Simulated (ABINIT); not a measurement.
Here is an ABINIT 10.8.3 (patched build) calculation.

The input run.abi:

```
# Datasets: one volume each
ndtset 7
getwfk -1
scalecart1 3*0.9795861087
scalecart2 3*0.9864848297
scalecart3 3*0.9932883884
scalecart4 3*1.0000000000
scalecart5 3*1.0066227096
scalecart6 3*1.0131594038
scalecart7 3*1.0196128224

# Pseudopotentials
pp_dirpath "./"
pseudos "P_ONCV_PBE-1.2.upf, Al_ONCV_PBE-1.2.upf"

# Structure
acell 3.8544390642 3.8544390642 3.8544390642 Angstrom
rprim
     0.0000000000     0.7071067812     0.7071067812
     0.7071067812     0.0000000000     0.7071067812
     0.7071067812     0.7071067812     0.0000000000
ntypat 2
znucl 15 13
natom 2
typat 1 2
xred
     0.7500000000     0.7500000000     0.7500000000
     0.0000000000     0.0000000000     0.0000000000

# Plane-wave basis
ecut 35.0

# k points
kptopt 1
ngkpt 8 8 8
nshiftk 1
shiftk 0.0 0.0 0.0

# Exchange and correlation
ixc 11

# Bands and occupations
nband 12
occopt 3
tsmear 0.05 eV

# SCF cycle
nstep 100
tolvrs 1.0e-10

# Output
iomode 3
prtwf 1
prtden 0
prteig 0
prtebands 0
enunit 2
```

Potentials or basis: SG15 NC PBE v1.2.

Launch:

```bash
$ abinit run.abi > log 2>&1
```

**Question.** Estimate the equilibrium volume.

**Answer.** 20.88 Å³/atom.

**Question.** Predict the bulk modulus.

**Answer.** 83 GPa.

**Question.** Predict the pressure derivative of the bulk modulus.

**Answer.** 4.1.

Energy against volume, from the lowest point:
```csv
volume (Å³/atom),energy (meV/atom)
19.031,48.92
19.436,28.61
19.841,14.10
20.246,4.82
20.651,0.27
21.056,0.00
21.461,3.61
```

Caveat: pressures at fixed basis lie under the slope of the energies. Zero-point motion and thermal expansion aren't in these numbers.

Cost: the PBE equation of state behind this (2 atoms in its input) took 2.6 min (wall time) on one thread of Arm Neoverse V1. The host was shared with other jobs.
